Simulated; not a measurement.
# CaCd: distorted cells

Theory: DFT PBE, scalar-relativistic, plane waves, PAW.

Cutoff 420 eV; k points 10×10×10 on the computed 2-atom cell (Γ-centred); Gaussian smearing, width 0.10 eV; no spin polarisation.

Reference cell:

```yaml
crystal:
  lattice:
    - [3.80926, 0.00000, 0.00000]
    - [0.00000, 3.80926, 0.00000]
    - [0.00000, 0.00000, 3.80926]
  atoms:
    - { symbol: Ca, position: [0.00000, 0.00000, 0.00000] }
    - { symbol: Cd, position: [0.50000, 0.50000, 0.50000] }
```

Each variant moves atoms of this cell by the vectors given, if any (Å), and then applies a symmetric strain (tensor components, Cartesian axes). The reference cell isn't relaxed at this level. Energies are per atom at zero smearing, counted from the lowest variant. Pressure is positive in compression.

1. no strain; moves: Cd2 (0.050, 0.047, -0.058)
2. strain (xx yy zz yz xz xy, %) -3.13 -4.27 -4.28 1.47 -1.81 -2.00; moves: Ca1 (0.001, -0.046, 0.038); Cd2 (-0.001, 0.046, -0.038)
3. strain (xx yy zz yz xz xy, %) -1.93 7.60 -0.87 2.87 0.00 0.00; moves: Ca1 (0.150, 0.000, 0.000); Cd2 (-0.150, 0.000, 0.000)

| result | ΔE (meV/atom) | P (GPa) | largest force (eV/Å) |
| --- | --- | --- | --- |
| A | 0.0 | 1.07 | 0.21 |
| B | 89.5 | 6.93 | 0.43 |
| C | 54.4 | 0.31 | 0.57 |

**Question.** Which variant gave which result?

**Answer.** A is 1, B is 2, C is 3. The pressure falls as the cell grows: from the smallest volume to the largest the variants are 2, 1, 3.

Time and hardware: 3 timed runs behind this (PBE single point; inputs of 2 atoms) took 44 to 68 s of wall time each, on one thread (processor not recorded). Launch command: `dft run input.yaml --threads 1 --pin off --max-ram 1331MiB --backend cpu --events-out ev --progress --plain --runs-dir out`. The program was a development build.
